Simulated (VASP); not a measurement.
# MoP (P-6m2) in VASP: notebook, part 3 of 3

VASP 6.6.1. Earlier steps stand in the parts before.

### 4 Single point, PBE

File run.py:

```python
from ase.calculators.vasp import Vasp
from ase.dft.bandgap import bandgap
from ase.io import read

atoms = read('POSCAR')
calc = Vasp(
    directory='calc',
    xc='pbe',
    pp='PBE',
    setups='recommended',
    prec='Accurate',
    encut=520,
    ediff=1e-07,
    ismear=0,
    sigma=0.02,
    lreal=False,
    lasph=True,
    nelm=80,
    algo='Normal',
    isif=2,
    lwave=False,
    lcharg=False,
    kpts=[10, 10, 8],
    gamma=True,
)
atoms.calc = calc

print('energy (eV):', atoms.get_potential_energy())
print('free energy (eV):', atoms.get_potential_energy(force_consistent=True))
print('forces (eV/A):')
print(atoms.get_forces())
print('stress (eV/A^3, Voigt):', atoms.get_stress())
print('Fermi level (eV):', calc.get_fermi_level())
gap, top, bottom = bandgap(calc)
print('band gap (eV):', gap, 'from (spin, k, band)', top, 'to', bottom)
```

File POSCAR:

```
MoP
1.0
    3.2230000000      0.0000000000      0.0000000000
   -1.6115000000      2.7911998764      0.0000000000
    0.0000000000      0.0000000000      3.1910000000
Mo P
1 1
Direct
    0.0000000000      0.0000000000      0.0000000000
    0.3333333333      0.6666666667      0.5000000000
```

Potentials or basis: VASP PAW PBE potentials, release 64 (Mo_sv, P).

Launch:

```
$ python run.py
```

The log of the run:

```text
energy (eV): -17.67380712
free energy (eV): -17.67385319
forces (eV/A):
[[ 0.  0.  0.]
 [-0.  0.  0.]]
stress (eV/A^3, Voigt): [-0.01822931 -0.01822931 -0.01318104  0.         -0.          0.        ]
Fermi level (eV): 11.92697698
band gap (eV): 0.0 from (spin, k, band) (None, None, None) to (None, None, None)
```

OUTCAR:

```text
ENCUT = 520.000000
   EDIFF = 1.00e-07
   GGA = PE
   PREC = Accurate
   ISIF = 2
   ISMEAR = 0
   NELM = 80
   LASPH = .TRUE.
   LREAL = .FALSE.

 ion  position               nearest neighbor table
   1  0.000  0.000  0.000-   2 2.45   2 2.45   2 2.45   2 2.45   2 2.45   2 2.45
   2  0.333  0.667  0.500-   1 2.45   1 2.45   1 2.45   1 2.45   1 2.45   1 2.45

  LATTYP: Found a hexagonal cell.
 ALAT       =     3.2230000000
 C/A-ratio  =     0.9900713621

  Lattice vectors:

 A1 = (   3.2230000000,   0.0000000000,   0.0000000000)
 A2 = (  -1.6115000000,   2.7911998764,   0.0000000000)
 A3 = (   0.0000000000,   0.0000000000,   3.1910000000)

Analysis of symmetry for initial positions (statically):
=====================================================================
 Subroutine PRICEL returns:
 Original cell was already a primitive cell.

 Routine SETGRP: Setting up the symmetry group for a
 hexagonal supercell.

 Subroutine GETGRP returns: Found 12 space group operations
 (whereof 12 operations were pure point group operations)
 out of a pool of 24 trial point group operations.

The static configuration has the point symmetry D_3h.

Analysis of symmetry for dynamics (positions and initial velocities):
=====================================================================
 Subroutine PRICEL returns:
 Original cell was already a primitive cell.

 Routine SETGRP: Setting up the symmetry group for a
 hexagonal supercell.

 Subroutine GETGRP returns: Found 12 space group operations
 (whereof 12 operations were pure point group operations)
 out of a pool of 24 trial point group operations.

The dynamic configuration has the point symmetry D_3h.

 Subroutine INISYM returns: Found 12 space group operations
 (whereof 12 operations are pure point group operations),
 and found     1 'primitive' translations

----------------------------------------------------------------------------------------

                                     Primitive cell

  volume of cell :      28.7064

  direct lattice vectors                    reciprocal lattice vectors
     3.223000000  0.000000000  0.000000000     0.310269935  0.179134430  0.000000000
    -1.611500000  2.791199876  0.000000000     0.000000000  0.358268861  0.000000000
     0.000000000  0.000000000  3.191000000     0.000000000  0.000000000  0.313381385

  length of vectors
     3.223000000  3.223000000  3.191000000     0.358268861  0.358268861  0.313381385

  position of ions in fractional coordinates (direct lattice)
     0.000000000  0.000000000  0.000000000
     0.333333333  0.666666667  0.500000000

  ion indices of the primitive-cell ions
   primitive index   ion index
[... 114 lines left out ...]
   EFERMI =   0.00;   METHOD = LEGACY
   ISMEAR =     0;   SIGMA  =   0.02  broadening in eV -4-tet -1-fermi 0-gaus
   EFERMI_NEDOS =   21; number of points for ismear=-14 and -15
   IALGO  =     38    algorithm
   IMIX   =      4    mixing-type and parameters
     AMIX     =   0.40;   BMIX     =  1.00
     AMIX_MAG =   1.60;   BMIX_MAG =  1.00
  volume/ion in A,a.u.               =      14.35        96.86
  Fermi-wavevector in a.u.,A,eV,Ry     =   1.426702  2.696076 27.694378  2.035479
  Thomas-Fermi vector in A             =   2.546951
   LORBIT       =      0    0 simple, 1 ext, 2 COOP (PROOUT), +10 PAW based schemes
   GGA     = PE    functional components
   LHFCALC =     F    Hartree Fock is set to
   AEXX    =    0.0000 exact exchange contribution
   IVDW    =     0    specifies the selected vdW correction
   LEPSILON=     F    determine dielectric tensor
   LRPA    =     F    only Hartree local field effects (RPA)
 non-spin polarized calculation
 Gauss-broadening in eV      SIGMA  =   0.02
  energy-cutoff  :      520.00
  volume of cell :       28.71
 maximum number of plane-waves:       795
 NGX is ok and might be reduce to    24
   NGX = 11   NGY = 11   NGZ = 11

 number of electron      18.9999999 magnetization

 Free energy of the ion-electron system (eV)
  ---------------------------------------------------
  ext. energy  EPLUGINS =         0.00000000
  ---------------------------------------------------
  free energy    TOTEN  =       -17.67385319 eV

  energy without entropy =      -17.67376106  energy(sigma->0) =      -17.67380712

 E-fermi :  11.9270     XC(G=0): -12.5979

 val. band max:       11.8585023780   @ k =   0.3000  -0.0000   0.3750
 cond. band min:      11.9345466411   @ k =   0.2000  -0.0000   0.0000
 fundamental gap:      0.0760442631
 Fermi energy:        11.9269769843

 k-point     1 :       0.0000    0.0000    0.0000
  band No.  band energies     occupation
      1     -49.2749      2.00000
      2     -23.4361      2.00000
      3     -23.2153      2.00000
      4     -23.2153      2.00000
      5      -2.0075      2.00000
      6       7.7409      2.00000
      7       8.6216      2.00000
      8       8.6216      2.00000
      9      11.2112      2.00000
     10      12.1937      0.00000
     11      12.1937      0.00000
     12      16.0502      0.00000
     13      16.0502      0.00000
[... 610 lines left out ...]
  band No.  band energies     occupation
      1     -49.2326      2.00000
      2     -23.5232      2.00000
      3     -23.4797      2.00000
      4     -23.3346      2.00000
      5       0.7602      2.00000
      6       5.6975      2.00000
      7       6.8672      2.00000
      8       7.6256      2.00000
      9      10.0409      2.00000
     10      12.8728      0.00000
     11      13.7783      0.00000
     12      14.7491      0.00000
     13      16.3379      0.00000

 [... further k-points ...]

------------------------ aborting loop because EDIFF is reached ----------------------------------------

  FORCE on cell =-STRESS in cart. coord.  units (eV):
  Direction    XX          YY          ZZ          XY          YZ          ZX
  --------------------------------------------------------------------------------------
  -------------------------------------------------------------------------------------
  Total        0.5232967      0.5232967      0.3783795      0.0000000      0.0000000      0.0000000
  in kB       29.2065669     29.2065669     21.1183579      0.0000000      0.0000000      0.0000000
  external PRESSURE =      26.5104972 kB  Pullay stress =       0.0000000 kB

 VOLUME and BASIS-vectors are now :
 -----------------------------------------------------------------------------
  energy-cutoff  :      520.00
  volume of cell :       28.71
      direct lattice vectors                 reciprocal lattice vectors
     3.223000000  0.000000000  0.000000000     0.310269935  0.179134430  0.000000000
    -1.611500000  2.791199876  0.000000000     0.000000000  0.358268861  0.000000000
     0.000000000  0.000000000  3.191000000     0.000000000  0.000000000  0.313381385

 POSITION                                       TOTAL-FORCE (eV/Angst)
 -----------------------------------------------------------------------------------
      0.00000      0.00000      0.00000         0.000000      0.000000      0.000000
     -0.00000      1.86080      1.59550        -0.000000      0.000000      0.000000
 -----------------------------------------------------------------------------------
    total drift:                                0.000000     -0.000000      0.000000

  FREE ENERGIE OF THE ION-ELECTRON SYSTEM (eV)
  ---------------------------------------------------
  free  energy   TOTEN  =       -17.6738531857 eV

  energy  without entropy=      -17.6737610587  energy(sigma->0) =      -17.67380712
```

INCAR:

```text
ENCUT = 520.000000
SIGMA = 0.020000
EDIFF = 1.00e-07
ALGO = Normal
GGA = PE
PREC = Accurate
ISIF = 2
ISMEAR = 0
NELM = 80
LASPH = .TRUE.
LCHARG = .FALSE.
LWAVE = .FALSE.
LREAL = .FALSE.
```

It took 14 s on 1 thread of Intel Xeon Platinum 8488C (Sapphire Rapids), shared host; peak memory 0.15 GiB.

Results:

```
Free energy            : -17.6739 eV
Pressure               : 2.7 GPa
Band gap on the k mesh : none (metal or under the smearing width)
```

### 5 Relaxation of cell and atoms, LDA+U

File run.py:

```python
from ase.calculators.vasp import Vasp
from ase.filters import FrechetCellFilter
from ase.io import read
from ase.optimize import BFGS

atoms = read('POSCAR')
calc = Vasp(
    directory='calc',
    xc='lda',
    pp='LDA',
    setups='minimal',
    pp_version='54',
    prec='Accurate',
    encut=580,
    ediff=1e-06,
    ismear=0,
    sigma=0.05,
    lreal=False,
    lasph=True,
    nelm=100,
    algo='Normal',
    isif=2,
    lwave=False,
    lcharg=False,
    lmaxmix=4,
    ldautype=2,
    ldauprint=1,
    ldau_luj={'Mo': {'L': 2, 'U': 1, 'J': 0}},
    kpts=[10, 10, 8],
    gamma=True,
)
atoms.calc = calc
opt = BFGS(FrechetCellFilter(atoms), trajectory='relax.traj')
converged = opt.run(fmax=0.01, steps=40)
print('converged:', converged)

print('energy (eV):', atoms.get_potential_energy())
print('free energy (eV):', atoms.get_potential_energy(force_consistent=True))
print('forces (eV/A):')
print(atoms.get_forces())
print('stress (eV/A^3, Voigt):', atoms.get_stress())
print('Fermi level (eV):', calc.get_fermi_level())
print('cell (A, degrees):', atoms.cell.cellpar())
print('volume (A^3):', atoms.get_volume())
print('scaled positions:')
print(atoms.get_scaled_positions())
```

POSCAR is that of step 4.

Potentials or basis: VASP PAW LDA potentials, release 54 (Mo, P).

Launch:

```
$ python run.py
```

It took 1.7 min on 1 thread of Intel Xeon Platinum 8488C (Sapphire Rapids), shared host; peak memory 0.16 GiB.

It converged, with:

- Free energy: -18.5649 eV
- Relaxed volume: 13.98 Å³/atom
- Relaxed cell: a = 3.195 Å, b = 3.195 Å, c = 3.163 Å, α = 90.00°, β = 90.00°, γ = 120.00°
- Space group after relaxing (to 0.05 Å): P-6m2 (No. 187)
- Energy gained by relaxing: 7.7 meV/atom
- Ionic steps: 6
- Pressure after relaxing: -0.1 GPa
- Band gap on the k mesh: none (metal or under the smearing width)

The path:
| step | energy change (eV) | largest force (eV/Å) | pressure (GPa) | volume (Å³) |
| --- | --- | --- | --- | --- |
| 1 | 0.0000 | 0.0000 | -6.47 | 28.71 |
| 2 | -0.0111 | 0.0000 | -3.51 | 28.35 |
| 3 | -0.0154 | 0.0000 | 0.09 | 27.95 |
| 4 | -0.0154 | 0.0000 | -0.02 | 27.96 |
| 5 | -0.0155 | 0.0000 | -0.10 | 27.96 |
| 6 | -0.0155 | 0.0000 | -0.05 | 27.96 |

Final structure:
```cif
data_structure
_symmetry_space_group_name_H-M 'P 1'
_symmetry_Int_Tables_number 1
_cell_length_a 3.1946
_cell_length_b 3.1946
_cell_length_c 3.1631
_cell_angle_alpha 90.000
_cell_angle_beta 90.000
_cell_angle_gamma 120.000
_cell_volume 27.96
loop_
_atom_site_label
_atom_site_type_symbol
_atom_site_fract_x
_atom_site_fract_y
_atom_site_fract_z
_atom_site_occupancy
Mo1 Mo 0.00000 0.00000 0.00000 1
P1 P 0.33333 0.66667 0.50000 1
```

Levels at points of the mesh, in eV from the Fermi level:
```tsv
k point	band 3	band 4	band 5	band 6	band 7	band 8	band 9
(0.00, 0.00, 0.00)	-3.34	-3.34	-0.58	0.27	0.27	4.37	4.37
(0.50, 0.00, 0.00)	-4.02	-3.82	-1.18	-0.46	1.83	2.53	4.90
(0.00, 0.00, 0.50)	-2.78	-2.78	-1.70	-1.70	1.48	3.14	3.14
(0.50, 0.00, 0.50)	-5.36	-4.53	-1.03	1.54	2.01	3.78	5.26
```

Eigenvalues of the final occupation matrices:
```csv
site,spin,trace,eigenvalues
site 1 d,1,2.34,0.36 0.46 0.46 0.53 0.53
site 1 d,2,2.34,0.36 0.46 0.46 0.53 0.53
```

Caveat: U without spin polarisation on a metal has little footing; the U is typed as a test and isn't derived for this compound.

### 6 Relaxation of cell and atoms, PBEsol, target pressure 2 GPa, at which the enthalpy is minimised

File INCAR:

```
SYSTEM = MoP
PREC = Accurate
ENCUT = 600
EDIFF = 1E-7
ISMEAR = -1
SIGMA = 0.05
LREAL = .FALSE.
LASPH = .TRUE.
NELM = 60
ALGO = Fast
ISIF = 3
LWAVE = .FALSE.
LCHARG = .FALSE.
GGA = PS
IBRION = 2
NSW = 40
EDIFFG = -0.01
PSTRESS = 20
```

File KPOINTS:

```
Automatic mesh
0
G
  10 10 8
  0 0 0
```

POSCAR is that of step 5.

Potentials or basis: VASP PAW PBE potentials, release 64 (Mo_sv, P).

Launch:

```
$ cat potpaw_PBE.64/Mo_sv/POTCAR potpaw_PBE.64/P/POTCAR > POTCAR
$ mpirun -np 1 vasp_std > vasp.out
```

Wall time 71 s (1 thread of Intel Xeon Platinum 8488C (Sapphire Rapids), shared host); peak memory 0.18 GiB.

Results (log left out):

| Property | Result |
| --- | --- |
| Free energy | -19.0616 eV |
| Relaxed volume | 14.02 Å³/atom |
| Relaxed cell | a = 3.197 Å, b = 3.197 Å, c = 3.168 Å, α = 90.00°, β = 90.00°, γ = 120.00° |
| Space group after relaxing (to 0.05 Å) | P-6m2 (No. 187) |
| Energy change on relaxing (the enthalpy is what falls) | -1.7 meV/atom |
| Ionic steps | 5 |
| Pressure after relaxing | 2.0 GPa |
| Band gap on the k mesh | none (metal or under the smearing width) |

Step by step:
```csv
step,energy change (eV),largest force (eV/Å),pressure (GPa),volume (Å³)
1,0.0000,0.0000,-3.53,28.71
2,0.0720,0.0000,16.08,26.70
3,-0.0036,0.0000,1.87,28.07
4,-0.0034,0.0000,1.97,28.06
5,-0.0033,0.0000,2.01,28.04
```

Final structure:
```
Mo P
1.0
     3.19678    0.00000    0.00000
    -1.59839    2.76850    0.00000
     0.00000    0.00000    3.16850
Mo P
1 1
Direct
  0.00000 0.00000 0.00000
  0.33333 0.66667 0.50000
```

Levels at points of the mesh, in eV from the Fermi level:
```csv
k point,band 8,band 9,band 10,band 11,band 12,band 13
"(0.00, 0.00, 0.00)",-3.37,-0.67,0.31,0.31,4.27,4.27
"(0.50, 0.00, 0.00)",-3.89,-1.24,-0.43,1.80,2.48,4.77
"(0.00, 0.00, 0.50)",-2.77,-1.73,-1.73,1.38,3.01,3.01
"(0.50, 0.00, 0.50)",-4.52,-1.07,1.52,1.92,3.70,5.22
```

Caveat: the cell is relaxed towards a set pressure, so the enthalpy falls and the energy may rise; the PAW data sets were made with another functional, which shifts forces and pressure a little.

### 7 The reference run

An earlier run on the cell as given: functional PBE; potentials or basis VASP PAW PBE potentials, release 64 (Mo_sv, P); cutoff 520 eV; k mesh 10 × 10 × 8; occupations fermi-dirac, width 0.05 eV; no spin polarisation.

- Pressure: 2.7 GPa
- Band gap on the k mesh: none (metal or under the smearing width)

### 8 Summary

| task | level | potentials or basis | U | cell | k mesh | cutoff (eV) | smearing | optimiser | target pressure | mesh quality | gap on the mesh (eV) | pressure (GPa) |
| --- | --- | --- | --- | --- | --- | --- | --- | --- | --- | --- | --- | --- |
| single point | PBE | VASP PAW PBE potentials, release 64 (Mo_sv_GW, P_GW) | - | as given | 5 × 5 × 4 | 450 | gaussian 0.02 eV | - | - | coarse | none | 2.5 |
| single point | PBE | VASP PAW PBE potentials, release 64 (Mo_sv, P) | - | as given | 10 × 10 × 8 | 520 | gaussian 0.02 eV | - | - | not flagged | none | 2.7 |
| relaxation of cell and atoms | LDA+U | VASP PAW LDA potentials, release 54 (Mo, P) | Mo d U = 1 eV | relaxed | 10 × 10 × 8 | 580 | gaussian 0.05 eV | BFGS | - | not flagged | none | -0.1 |
| relaxation of cell and atoms | PBEsol | VASP PAW PBE potentials, release 64 (Mo_sv, P) | - | relaxed to 2 GPa | 10 × 10 × 8 | 600 | fermi-dirac 0.05 eV | - | 2 GPa | not flagged | none | 2.0 |
| single point | PBE | VASP PAW PBE potentials, release 64 (Mo_sv, P) | - | as given | 10 × 10 × 8 | 520 | fermi-dirac 0.05 eV | - | - | not flagged | none | 2.7 |

Alike in all rows: no spin polarisation.

Caveats: some runs use coarse meshes; U without spin polarisation on a metal has little footing (some runs); the U is typed as a test and isn't derived for this compound (some runs); the cell is relaxed towards a set pressure, so the enthalpy falls and the energy may rise (some runs); the PAW data sets were made with another functional, which shifts forces and pressure a little (some runs).

Total energies depend on the potentials used, so only differences within one code and one set of settings carry meaning.
